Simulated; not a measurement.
Runs of the program on BaMn2Sb2. It takes space group I4/mmm (No. 139, tetragonal). Conventional cell: a = 4.530 Å, b = 4.530 Å, c = 12.944 Å, α = 90.00°, β = 90.00°, γ = 90.00°. Around Ba (site symmetry 4/mmm) lie 8 Sb at 3.66 Å and 8 Mn at 3.95 Å. Around Sb (site symmetry 4mm) lie 4 Mn at 2.70 Å. Mn (site symmetry -4m2) has 4 Sb at 2.70 Å as nearest neighbours. The cell is a database's computed one.

| task | level | spin | fixed moment (μB) | k mesh | cutoff (eV) | points for each segment of the path | pressure (GPa) | moment (μB) | largest force (eV/Å) |
| --- | --- | --- | --- | --- | --- | --- | --- | --- | --- |
| single point | PBE | collinear, ferromagnetic start | 12.0 | 7 × 7 × 7 | 420 | - | 9.6 | 12.00 | 1.72 |
| single point | PBE | collinear, ferromagnetic start | 8.0 | 7 × 7 × 7 | 420 | - | 0.8 | 8.00 | 0.13 |
| single point | PBE | collinear, ferromagnetic start | 16.0 | 7 × 7 × 7 | 420 | - | 20.1 | 16.00 | 3.36 |
| single point | PBE | collinear, ferromagnetic start | 6.0 | 7 × 7 × 7 | 420 | - | -2.6 | 6.00 | 0.43 |
| single point | PBE | collinear, ferromagnetic start | 10.0 | 7 × 7 × 7 | 420 | - | 5.2 | 10.00 | 0.81 |
| single point | PBE | collinear, ferromagnetic start | 4.0 | 7 × 7 × 7 | 420 | - | -5.8 | 4.00 | 0.71 |
| single point | PBE | collinear, program default start | 0.0 | 7 × 7 × 7 | 420 | - | (a) | 0.00 | (b) |
| band structure | r2SCAN | non-collinear, ferromagnetic start, SOC | - | 8 × 8 × 8 | 500 | 14 | 2.6 | 8.66 | (c) |

Alike in all rows: potentials or basis built-in PAW; cell as given; smearing fermi-dirac 0.05 eV.

Problem. Estimate the missing entries.

Solution. (a) -8.5; (b) 1.60; (c) 0.35.

Caveats: the total moment is fixed, so each spin has its own Fermi level (some runs); the thresholds are loose for stress (some runs); forces of over 1 eV/Å show positions far from the minimum, so gaps and moduli don't describe the material at rest (some runs); the magnetic or orbital state may not be the lowest (some runs); the PAW data sets come from PBE, with cores solved anew for the run's functional, which leaves a small shift of forces and pressure (some runs).

Wall times with 5 atoms in the input: PBE single point (7 runs), 8.3 to 34 s each; r2SCAN band structure with spin-orbit coupling, 14 min. They ran on 2 threads of Arm Neoverse V2. Launch command: `dft run input.yaml --threads 2 --pin off --max-ram 5632MiB --backend cpu --events-out ev --progress --plain --runs-dir out`. The times give a sense of scale, and aren't a controlled comparison. The hosts were shared, and the program was a development build.
